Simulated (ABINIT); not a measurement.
SrC2: single point with PBE

SrC2:

```
CELL_PARAMETERS angstrom
-2.05715 2.05715 3.38300
2.05715 -2.05715 3.38300
2.05715 2.05715 -3.38300
ATOMIC_POSITIONS crystal
Sr 0.00000 0.00000 0.00000
C 0.58800 0.58800 0.00000
C 0.41200 0.41200 0.00000
```

```
Program             : ABINIT 10.8.3 (patched build)
Task                : single point
Functional          : PBE
Potentials or basis : PseudoDojo NC SR PBE v0.4.1 standard
Cutoff              : 844 eV
k mesh              : 7 × 7 × 7
Occupations         : fermi-dirac, width 0.05 eV
Spin                : no spin polarisation
```

```yaml
Largest_force: 6.623 eV/Å
Band_gap_on_the_k_mesh: 2.00 eV, indirect (least direct gap 2.77 eV)
Valence_electrons_inside_the_program's_atomic_spheres: Sr 6.75; C 4.40
```

Forces in eV/Å, atoms in the order of the input:
```
Sr   0.000  0.000  0.000
C    0.000  0.000  6.623
C    0.000  0.000 -6.623
```

Levels at points of the mesh, in eV from the valence-band top:
| k point | band 7 | band 8 | band 9 | band 10 | band 11 | band 12 |
| --- | --- | --- | --- | --- | --- | --- |
| (0.00, 0.00, 0.00) | -2.04 | -1.06 | -1.06 | 3.85 | 3.85 | 4.69 |

It took 62 s on 1 thread of Arm Neoverse V1, on a shared host, peak memory 0.1 GiB.

Caveat: an odd mesh through Γ misses points on the zone boundary, where band edges often lie; forces of over 1 eV/Å show positions far from the minimum, so gaps and moduli don't describe the material at rest.
